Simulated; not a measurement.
## Step by step: IrW, 20 steps of 3.0 fs from 500 K

These are results of DFT, PBE, all-electron LAPW, scalar-relativistic, not measurements.

Command: `dft run input.yaml --threads 2 --pin off --max-ram 6144MiB --backend cpu --events-out ev --progress --plain --runs-dir out` The run took 49 min on 2 threads of Arm Neoverse V1, on a shared host, peak memory 1.2 GiB.

```yaml
crystal:
  lattice:
    - [4.452, 0.0, 0.0]
    - [0.0, 2.76, 0.0]
    - [0.0, 0.0, 4.811]
  atoms:
    - { symbol: Ir, position: [0.25, 0.5, 0.667] }
    - { symbol: Ir, position: [0.75, 0.5, 0.333] }
    - { symbol: W, position: [0.25, 0.0, 0.167] }
    - { symbol: W, position: [0.75, 0.0, 0.833] }
kpoints:
  mp_grid: { grid: [4, 7, 4] }
scf:
  occupations: { method: fermi_dirac, width: 0.08 }
hamiltonian:
  xc: pbe
  pseudopotentials: { kind: all_electron, lapw: { basis_error: 0.001 } }
output:
  forces: true
  stress: true
md:
  timestep: 3.0
  n_steps: 20
  ensemble: nve
  temperature: 500
  initial_velocities: maxwell_boltzmann
  seed: 153554
```

Spin–orbit coupling is left out, though it moves levels of the heavy atoms by tenths of an eV or more.

The geometry is COD entry 1523681, unchecked; take it as a test cell.

Each frame lists Cartesian positions (Å) and forces (eV/Å). Free energies count from the first step, -1848457.5993 eV.

Step 0 (t = 0.0 fs): E = 0.0 meV, T = 500 K, conserved energy 0.0 meV

```
Ir    1.1130    1.3800    3.2089     0.000   0.000   0.665
Ir    3.3390    1.3800    1.6021     0.000   0.000  -0.665
W     1.1130    0.0000    0.8034     0.000   0.000   0.414
W     3.3390    0.0000    4.0076     0.000   0.000  -0.414
```

Step 1 (t = 3.0 fs): E = +8.4 meV, T = 478 K, conserved energy 0.0 meV

```
Ir    1.1092    1.3855    3.2050     0.103  -0.068   0.743
Ir    3.3406    1.3822    1.6076    -0.062  -0.043  -0.783
W     1.1105   -0.0065    0.8018     0.026   0.073   0.429
W     3.3438   -0.0016    4.0076    -0.067   0.037  -0.389
```

Step 2 (t = 6.0 fs): E = +19.0 meV, T = 451 K, conserved energy 0.0 meV

```
Ir    1.1054    1.3910    3.2013     0.207  -0.135   0.816
Ir    3.3422    1.3843    1.6128    -0.126  -0.085  -0.895
W     1.1080   -0.0129    0.8004     0.055   0.146   0.440
W     3.3486   -0.0032    4.0074    -0.136   0.074  -0.361
```

Step 3 (t = 9.0 fs): E = +31.3 meV, T = 419 K, conserved energy +0.1 meV

```
Ir    1.1017    1.3965    3.1980     0.310  -0.202   0.882
Ir    3.3437    1.3865    1.6176    -0.189  -0.128  -1.001
W     1.1056   -0.0192    0.7992     0.086   0.219   0.447
W     3.3533   -0.0048    4.0070    -0.207   0.111  -0.328
```

Step 4 (t = 12.0 fs): E = +45.1 meV, T = 384 K, conserved energy +0.1 meV

```
Ir    1.0982    1.4019    3.1952     0.412  -0.269   0.941
Ir    3.3452    1.3885    1.6219    -0.251  -0.169  -1.099
W     1.1032   -0.0255    0.7982     0.119   0.291   0.450
W     3.3579   -0.0063    4.0065    -0.280   0.147  -0.293
```

Step 5 (t = 15.0 fs):

```
Ir    1.0948    1.4071    3.1927
Ir    3.3465    1.3905    1.6257
W     1.1008   -0.0316    0.7974
W     3.3623   -0.0077    4.0058
```

Step 6 (t = 18.0 fs): E = +75.1 meV, T = 307 K, conserved energy +0.1 meV

```
Ir    1.0917    1.4122    3.1907     0.606  -0.399   1.036
Ir    3.3477    1.3924    1.6290    -0.367  -0.250  -1.265
W     1.0985   -0.0375    0.7968     0.189   0.431   0.449
W     3.3666   -0.0091    4.0051    -0.427   0.219  -0.219
```

Step 7 (t = 21.0 fs): E = +90.4 meV, T = 267 K, conserved energy +0.2 meV

```
Ir    1.0889    1.4171    3.1892     0.694  -0.463   1.069
Ir    3.3487    1.3942    1.6317    -0.419  -0.288  -1.332
W     1.0963   -0.0433    0.7965     0.225   0.498   0.444
W     3.3708   -0.0103    4.0042    -0.500   0.253  -0.182
```

Step 8 (t = 24.0 fs): E = +105.2 meV, T = 229 K, conserved energy +0.2 meV

```
Ir    1.0863    1.4218    3.1881     0.775  -0.524   1.093
Ir    3.3496    1.3958    1.6339    -0.465  -0.325  -1.385
W     1.0942   -0.0488    0.7963     0.260   0.563   0.438
W     3.3746   -0.0115    4.0032    -0.571   0.285  -0.145
```

Step 9 (t = 27.0 fs): E = +119.0 meV, T = 194 K, conserved energy +0.2 meV

```
Ir    1.0842    1.4262    3.1875     0.848  -0.583   1.107
Ir    3.3502    1.3973    1.6354    -0.504  -0.359  -1.425
W     1.0922   -0.0540    0.7964     0.294   0.626   0.430
W     3.3782   -0.0125    4.0022    -0.638   0.316  -0.111
```

Step 10 (t = 30.0 fs): E = +131.4 meV, T = 162 K, conserved energy +0.3 meV

```
Ir    1.0824    1.4304    3.1875     0.910  -0.639   1.109
Ir    3.3506    1.3987    1.6362    -0.535  -0.390  -1.451
W     1.0904   -0.0589    0.7966     0.326   0.685   0.421
W     3.3815   -0.0133    4.0011    -0.700   0.345  -0.079
```

Step 11 (t = 33.0 fs): E = +141.6 meV, T = 136 K, conserved energy +0.3 meV

```
Ir    1.0810    1.4343    3.1879     0.961  -0.692   1.102
Ir    3.3507    1.3998    1.6364    -0.559  -0.419  -1.462
W     1.0887   -0.0636    0.7971     0.354   0.740   0.410
W     3.3845   -0.0140    4.0000    -0.757   0.370  -0.050
```

Step 12 (t = 36.0 fs): E = +149.6 meV, T = 116 K, conserved energy +0.3 meV

```
Ir    1.0800    1.4379    3.1889     1.000  -0.741   1.083
Ir    3.3506    1.4008    1.6359    -0.573  -0.444  -1.458
W     1.0872   -0.0678    0.7977     0.379   0.792   0.399
W     3.3871   -0.0145    3.9988    -0.806   0.393  -0.024
```

Step 13 (t = 39.0 fs): E = +154.9 meV, T = 102 K, conserved energy +0.3 meV

```
Ir    1.0795    1.4412    3.1903     1.025  -0.785   1.054
Ir    3.3503    1.4016    1.6348    -0.577  -0.466  -1.439
W     1.0859   -0.0717    0.7986     0.400   0.839   0.386
W     3.3893   -0.0148    3.9977    -0.848   0.412  -0.002
```

Step 14 (t = 42.0 fs): E = +157.4 meV, T = 95 K, conserved energy +0.3 meV

```
Ir    1.0795    1.4441    3.1922     1.038  -0.824   1.015
Ir    3.3497    1.4022    1.6330    -0.573  -0.485  -1.405
W     1.0848   -0.0752    0.7996     0.415   0.882   0.374
W     3.3911   -0.0150    3.9965    -0.880   0.427   0.016
```

Step 15 (t = 45.0 fs): E = +157.1 meV, T = 96 K, conserved energy +0.3 meV

```
Ir    1.0799    1.4466    3.1946     1.036  -0.859   0.967
Ir    3.3488    1.4025    1.6306    -0.559  -0.499  -1.357
W     1.0838   -0.0783    0.8008     0.426   0.919   0.360
W     3.3926   -0.0149    3.9954    -0.903   0.438   0.031
```

Step 16 (t = 48.0 fs): E = +154.0 meV, T = 104 K, conserved energy +0.3 meV

```
Ir    1.0808    1.4488    3.1974     1.021  -0.887   0.909
Ir    3.3477    1.4026    1.6276    -0.536  -0.509  -1.295
W     1.0831   -0.0809    0.8022     0.430   0.951   0.345
W     3.3935   -0.0146    3.9942    -0.915   0.445   0.041
```

Step 17 (t = 51.0 fs): E = +148.2 meV, T = 119 K, conserved energy +0.3 meV

```
Ir    1.0821    1.4505    3.2006     0.993  -0.909   0.844
Ir    3.3463    1.4025    1.6240    -0.505  -0.514  -1.220
W     1.0825   -0.0831    0.8037     0.429   0.977   0.329
W     3.3941   -0.0141    3.9931    -0.917   0.447   0.047
```

Step 18 (t = 54.0 fs): E = +140.1 meV, T = 140 K, conserved energy +0.3 meV

```
Ir    1.0839    1.4518    3.2042     0.951  -0.925   0.770
Ir    3.3447    1.4022    1.6198    -0.466  -0.515  -1.133
W     1.0822   -0.0849    0.8054     0.422   0.996   0.312
W     3.3942   -0.0134    3.9920    -0.908   0.444   0.050
```

Step 19 (t = 57.0 fs): E = +130.0 meV, T = 166 K, conserved energy +0.2 meV

```
Ir    1.0862    1.4527    3.2081     0.899  -0.935   0.690
Ir    3.3429    1.4016    1.6152    -0.420  -0.512  -1.034
W     1.0821   -0.0861    0.8072     0.410   1.009   0.294
W     3.3939   -0.0125    3.9909    -0.888   0.437   0.050
```

Step 20 (t = 60.0 fs): E = +118.3 meV, T = 196 K, conserved energy +0.2 meV

```
Ir    1.0888    1.4532    3.2124     0.835  -0.938   0.605
Ir    3.3409    1.4008    1.6100    -0.369  -0.503  -0.926
W     1.0821   -0.0869    0.8092     0.392   1.016   0.275
W     3.3932   -0.0114    3.9899    -0.858   0.426   0.046
```

(1) Give the energy and forces of step 5.

(2) What is the mean temperature over the last 11 frames?

Answers

(1) E = +59.8 meV, T = 346 K, conserved energy +0.1 meV
```
Ir    1.0948    1.4071    3.1927     0.511  -0.334   0.993
Ir    3.3465    1.3905    1.6257    -0.311  -0.210  -1.187
W     1.1008   -0.0316    0.7974     0.153   0.361   0.451
W     3.3623   -0.0077    4.0058    -0.353   0.183  -0.256
```

(2) 130 K; so short a run of so small a cell isn't equilibrated.
